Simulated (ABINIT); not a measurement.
Set up this calculation in ABINIT 10.8.3 (patched build), as the native input.

- Task: equation of state
- Functional: LDA
- Potentials or basis: JTH PAW LDA v2.0 sp
- Cutoff: 680 eV
- k mesh: 7 × 7 × 7
- Occupations: fermi-dirac, width 0.05 eV
- Spin: no spin polarisation
- Fine-grid cutoff: 1278.94 eV

Crystal: LaSb.

```xyz
2
Lattice="0.0000 3.2450 3.2450 3.2450 0.0000 3.2450 3.2450 3.2450 0.0000" Properties=species:S:1:pos:R:3 pbc="T T T"
La    0.0000    0.0000    0.0000
Sb    3.2450    3.2450    3.2450
```

These files were run (other wordings do the same):

run.abi

```
ndtset 7
getwfk -1
scalecart1 3*0.9795861087
scalecart2 3*0.9864848297
scalecart3 3*0.9932883884
scalecart4 3*1.0000000000
scalecart5 3*1.0066227096
scalecart6 3*1.0131594038
scalecart7 3*1.0196128224

pp_dirpath "./"
pseudos "La.LDA_PW-JTH.xml, Sb.LDA_PW-JTH_sp.xml"

acell 8.6721856409 8.6721856409 8.6721856409
rprim
     0.0000000000     0.7071067812     0.7071067812
     0.7071067812     0.0000000000     0.7071067812
     0.7071067812     0.7071067812     0.0000000000
ntypat 2
znucl 57 51
natom 2
typat 1 2
xred
     0.0000000000     0.0000000000     0.0000000000
     0.5000000000     0.5000000000     0.5000000000

ecut 680.284656 eV
pawecutdg 47.0

kptopt 1
ngkpt 7 7 7
nshiftk 1
shiftk 0.0 0.0 0.0

ixc 7

nband 15
occopt 3
tsmear 0.00183747

nstep 100
tolvrs 1.0e-9

iomode 3
prtwf 1
prtden 0
prteig 0
prtebands 0
```

Potentials or basis: JTH PAW LDA v2.0 sp.

The run is started by

```sh
$ abinit run.abi > log 2>&1
```

It gave:

```json
{
 "Equilibrium volume": "32.85 Å³/atom",
 "Bulk modulus": "61 GPa",
 "Pressure derivative of the bulk modulus": "4.2"
}
```

Caveat: pressures at fixed basis lie under the slope of the energies; this set keeps more shells in the core, which shifts pressures and gaps.

It took 2.8 min on 1 thread of Arm Neoverse V1, on a shared host, peak memory 0.2 GiB.
